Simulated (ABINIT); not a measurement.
TaSe2:

```
Ta Se
1.0
     3.50985    0.00000    0.00000
    -1.75492    3.03962    0.00000
     0.00000    0.00000    6.59960
Ta Se
1 2
Direct
  0.00000 0.00000 0.00000
  0.33333 0.66667 0.24661
  0.66667 0.33333 0.75339
```

The cell is a database's computed one.

Base run:

- Program: ABINIT 10.8.3 (patched build)
- Functional: RPBE
- Potentials or basis: JTH PAW PBE v2.0
- Cutoff: 626 eV
- k mesh: 9 × 9 × 4
- Occupations: fermi-dirac, width 0.05 eV
- Spin: no spin polarisation

Its results: band gap on the k mesh none (metal or under the smearing width); pressure 3.3 GPa; largest force 0.390 eV/Å.

Task: The run is repeated on the same cell with these changes: functional from RPBE to LDA. What comes out?

Result: Band gap on the k mesh none (metal or under the smearing width); pressure -4.9 GPa; largest force 0.179 eV/Å.

LDA binds more tightly than RPBE, so the same cell stands under less pressure.

Caveats: the PAW data sets were made with another functional, which shifts forces and pressure a little; spin-orbit coupling is left out, which moves the levels of the heavy elements; this functional lacks dispersion, which binds the layers, so the pressure and a relaxed spacing across them are unreliable (some runs).

Wall times with 3 atoms in the input: LDA band structure, 2.7 min; RPBE band structure, 2.7 min. They ran on one thread of Arm Neoverse V1. Launch command: `abinit run.abi > log 2>&1`. Each time covers all that its run computed. The hosts were shared with other jobs, which can slow a run.
